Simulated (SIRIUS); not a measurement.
## SiO2 in SIRIUS: the effect of strain

Crystal: SiO2.

```
Si O
1.0
     3.81655    2.20349    2.61654
    -3.81655    2.20349    2.61654
     0.00000   -4.40697    2.61654
Si O
3 6
Direct
  0.28433 0.50000 0.71567
  0.50000 0.71567 0.28433
  0.71567 0.28433 0.50000
  0.33352 0.66648 0.00000
  0.66648 0.00000 0.33352
  0.00000 0.33352 0.66648
  0.69051 0.50000 0.30949
  0.50000 0.30949 0.69051
  0.30949 0.69051 0.50000
```

The cell comes from a database or a generator and needn't be the stable form of this composition.

The cell isn't the ideal one: strain = -0.04 (biaxial xy).

Alike in all runs:

```yaml
Program: SIRIUS 7.12.0
Task: single point
Functional: PBE
Potentials_or_basis: PseudoDojo 0.4.1 PBE standard (scalar relativistic)
Cutoff: 1152 eV
Density_cutoff: 4606 eV
k_mesh: 2 × 2 × 2
Occupations: fermi-dirac, width 0.05 eV
Spin: no spin polarisation
Strain_kind: biaxial xy
Libxc_names: "[\"XC_GGA_X_PBE\", \"XC_GGA_C_PBE\"]"
Energy_tol: 1e-08 Ha
Density_tol: 1e-06
Mixer: anderson
Mixing_beta: 0.7
Max_scf: 100
```

| strain | gap on the mesh (eV) | pressure (GPa) | largest force (eV/Å) |
| --- | --- | --- | --- |
| -4 % (biaxial xy) | 6.10 | 18.5 | 2.42 |
| -2 % (biaxial xy) | ? | ? | ? |
| -1 % (biaxial xy) | 5.86 | 6.8 | 0.80 |
| +0 % (biaxial xy) | 5.76 | 3.6 | 0.35 |
| +1 % (biaxial xy) | 5.66 | 0.7 | 0.55 |
| +2 % (biaxial xy) | 5.54 | -2.0 | 0.91 |
| +4 % (biaxial xy) | 5.29 | -6.5 | 1.49 |

Q: What does the run with strain -2 % (biaxial xy) give?

A: gap on the mesh 5.95 eV; pressure 10.4 GPa; largest force 1.29 eV/Å.

Caveats: all runs use coarse meshes; forces of over 1 eV/Å show positions far from the minimum, so gaps and moduli don't describe the material at rest (some runs).

Run times: 7 timed runs behind this (PBE single point; inputs of 9 atoms) needed 14 to 19 s of wall time each (median 16 s), on 4 threads of Intel Xeon Platinum 8488C (Sapphire Rapids). The hosts were shared with other jobs.
